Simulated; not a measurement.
## PbS: the effect of functional

Crystal: PbS.

```
Pb S
1.0
     4.11678    0.00000    0.00000
    -2.05839    3.56524    0.00000
     0.00000    0.00000    3.81325
Pb S
1 1
Direct
  0.00000 0.00000 0.00000
  0.66667 0.33333 0.50000
```

Measurements of this composition are mostly on another form, of space group No. 225.

The cell isn't the ideal one: volume scaled by 1.02.

Alike in all runs:

```yaml
Program: an electronic-structure code
Task: single point
Potentials_or_basis: all-electron LAPW, scalar-relativistic
Cutoff: 168 eV (chosen from the basis error)
Basis_error_allowed: 0.001 eV/atom
k_mesh: 8 × 8 × 7
Occupations: fermi-dirac, width 0.05 eV
Spin: no spin polarisation
```

```tsv
functional	gap on the mesh (eV)	pressure (GPa)
LDA	?	?
PBEsol	0.20	-3.6
r2SCAN	0.41	-1.9
```

Task: What does the run with functional LDA give?

Result: gap on the mesh 0.17 eV; pressure -5.1 GPa.

Caveats: spin-orbit coupling is left out, which as a rule narrows the gap of such compounds by several tenths of an eV; an odd mesh through Γ misses points on the zone boundary, where band edges often lie.

Wall time of the runs with 2 atoms in the input: LDA single point, 14 s; PBEsol single point, 15 s; r2SCAN single point, 19 s. They ran on one thread of Intel Xeon at 2.7 GHz. This isn't a like-for-like benchmark. The hosts were shared with other jobs. The program was a development build.
